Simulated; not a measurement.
**A run on Ga2Se3 that went wrong**

Someone meant to compute Ga2Se3 with PBE, plane waves and PAW and wrote this input.

```yaml
crystal:
  lattice:
    - [3.33, -5.825, 0.0]
    - [3.33, 5.825, 0.0]
    - [-2.07131, 0.0, 6.32971]
  atoms:
    - { symbol: Ga, position: [0.2131, 0.7267, 0.9967] }
    - { symbol: Ga, position: [0.7267, 0.2131, 0.4967] }
    - { symbol: Ga, position: [0.5798, 0.4202, 0.0] }
    - { symbol: Ga, position: [0.4202, 0.5798, 0.5] }
    - { symbol: Se, position: [0.6161, 0.1017, 0.1073] }
    - { symbol: Se, position: [0.1017, 0.6161, 0.6073] }
    - { symbol: Se, position: [0.2504, 0.414, 0.1116] }
    - { symbol: Se, position: [0.414, 0.2504, 0.6116] }
    - { symbol: Se, position: [0.9481, 0.7895, 0.1368] }
    - { symbol: Se, position: [0.7895, 0.9481, 0.6368] }
total_charge: 1
basis:
  ecutwfc: 420
kpoints:
  mp_grid: { grid: [6, 6, 4] }
hamiltonian:
  xc: pbe
scf:
  occupations: { method: fixed }
output:
  forces: true
  stress: true
  eigenvalues: true
```

Command:

```bash
dft run input.yaml --threads 2 --pin off --max-ram 5120MiB --backend cpu --events-out ev --progress --plain --runs-dir out
```

From the log:

```text
Error: inconsistent input (scf.occupations.method, magnetization): a σ = 0 step fill (method: fixed, or a smearing width below the step floor) cannot realise an odd electron count (147) without a locked total moment — the per-k integer fill puts the same N_el/2 bands in each spin channel …
```

**Question.** Why did this happen?

**Answer.** The fault is a charge on a gapped cell under fixed occupations. An odd number of electrons can't fill whole bands in two equal spin channels. The cure is a smearing, or a spin lock.

The change to the input:

```diff
 scf:
-  occupations: { method: fixed }
+  occupations: { method: gaussian, width: 0.05 }
```

With the mended input the run converges and gives a pressure of 3.15 GPa, a largest force of 0.945 eV/Å, no gap.

The mended run took 84 s on 2 threads of Intel(R) Xeon(R) Processor @ 2.50GHz (Skylake/Cascade Lake) (shared host), peak memory 1 GiB.